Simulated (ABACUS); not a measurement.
HfH2:

```
CELL_PARAMETERS angstrom
-1.73900 1.73900 2.18050
1.73900 -1.73900 2.18050
1.73900 1.73900 -2.18050
ATOMIC_POSITIONS crystal
Hf 0.00000 0.00000 0.00000
H 0.25000 0.75000 0.50000
H 0.75000 0.25000 0.50000
```

| Item | Value |
| --- | --- |
| Program | ABACUS 3.10.1 |
| Task | single point |
| Functional | PBE |
| Potentials or basis | PseudoDojo NC SR 0.4.1 PBE standard |
| Cutoff | 1361 eV |
| Density cutoff | 5442 eV |
| Basis | DZP LCAO (the cutoffs set its grid) |
| k mesh | 11 × 11 × 11 |
| Occupations | fermi-dirac, width 0.05 eV |
| Spin | no spin polarisation |

On this cell: pressure 0.2 GPa; largest force under 0.003 eV/Å; band gap on the k mesh none (metal or under the smearing width).

The same run follows on a disturbed copy (atoms moved at random, drawn with an rms of 0.05 Å):

```
Hf H
1.0
    -1.73900    1.73900    2.18050
     1.73900   -1.73900    2.18050
     1.73900    1.73900   -2.18050
Hf H
1 2
Direct
  0.98885 0.99841 0.99184
  0.26269 0.74620 0.49430
  0.73926 0.23393 0.47359
```

What does the disturbed cell give?

The energy (extrapolated to zero smearing) moves by +7.2 meV/atom; pressure 0.4 GPa; largest force 0.508 eV/Å; band gap on the k mesh none (metal or under the smearing width).

Forces on the atoms (eV/Å):
```
Hf  -0.374  0.209  0.274
H    0.121 -0.280 -0.241
H    0.253  0.071 -0.034
```

Stress tensor (GPa, compression positive):
```
 0.00  0.03 -0.68
 0.03  1.43  1.69
-0.68  1.69 -0.10
```

Caveats: the atomic orbitals were generated for these runs and aren't a published set; the basis of atomic orbitals isn't converged, which shifts pressures, moduli and gaps.

Timing: of two timed runs behind this (PBE single point; inputs of 3 atoms), the shorter took 26 s of wall time and the longer 42 s, on 4 MPI ranks of Intel Xeon at 2.5 GHz (Skylake/Cascade Lake). Launch command: `OMP_NUM_THREADS=1 mpirun -np 4 abacus > log`. The hosts were shared with other jobs, which can slow a run.
